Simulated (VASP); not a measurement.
Te2Pd (Merenskyite):

```xyz
3
Lattice="4.1816 0.0000 0.0000 -2.0908 3.6213 0.0000 0.0000 0.0000 5.3102" Properties=species:S:1:pos:R:3 pbc="T T T"
Te    0.0000    2.4142    1.3880
Te    2.0908    1.2071    3.9221
Pd    0.0000    0.0000    0.0000
```

The cell isn't the ideal one: a relaxed cell with its volume scaled by 1.06.

* Program: VASP 6.6.1
* Task: relaxation of shape and atoms at fixed volume
* Functional: PBE
* Potentials or basis: VASP PAW PBE potentials, release 64 (Te, Pd)
* Cutoff: 300 eV
* k mesh: 6 × 6 × 4
* Occupations: methfessel-paxton, width 0.1 eV
* Spin: no spin polarisation

At the start: pressure -4.0 GPa; volume 26.80 Å³/atom.

**Question.** Where does the relaxation end?

**Answer.** Over 6 steps the energy falls by 7.6 meV/atom; space group P-3m1 (No. 164, to 0.05 Å).

Step by step:
```
step  energy change (eV)  largest force (eV/Å)  pressure (GPa)
   1              0.0000                0.3401           -4.02
   2             -0.0115                0.2320           -3.58
   3             -0.0223                0.0205           -2.59
   4             -0.0226                0.0193           -2.39
   5             -0.0229                0.0071           -2.37
   6             -0.0229                0.0034           -2.36
```

Final structure:
```cif
data_structure
_symmetry_space_group_name_H-M 'P 1'
_symmetry_Int_Tables_number 1
_cell_length_a 4.1380
_cell_length_b 4.1380
_cell_length_c 5.4225
_cell_angle_alpha 90.000
_cell_angle_beta 90.000
_cell_angle_gamma 120.000
_cell_volume 80.41
loop_
_atom_site_label
_atom_site_type_symbol
_atom_site_fract_x
_atom_site_fract_y
_atom_site_fract_z
_atom_site_occupancy
Te1 Te 0.33333 0.66667 0.25143 1
Te2 Te 0.66667 0.33333 0.74857 1
Pd1 Pd 0.00000 0.00000 0.00000 1
```

Caveat: the cutoff is under 1.25 times the usual one of these potentials, so pressure, stress and relaxed cells hold a basis-set (Pulay) error.

Cost: the PBE relaxation behind this (3 atoms in its input) needed 36 s of wall time on one MPI rank of Intel Xeon Platinum 8488C (Sapphire Rapids). The command was `mpirun -np 1 vasp_std > vasp.out`. The host was shared, so the time is rough.
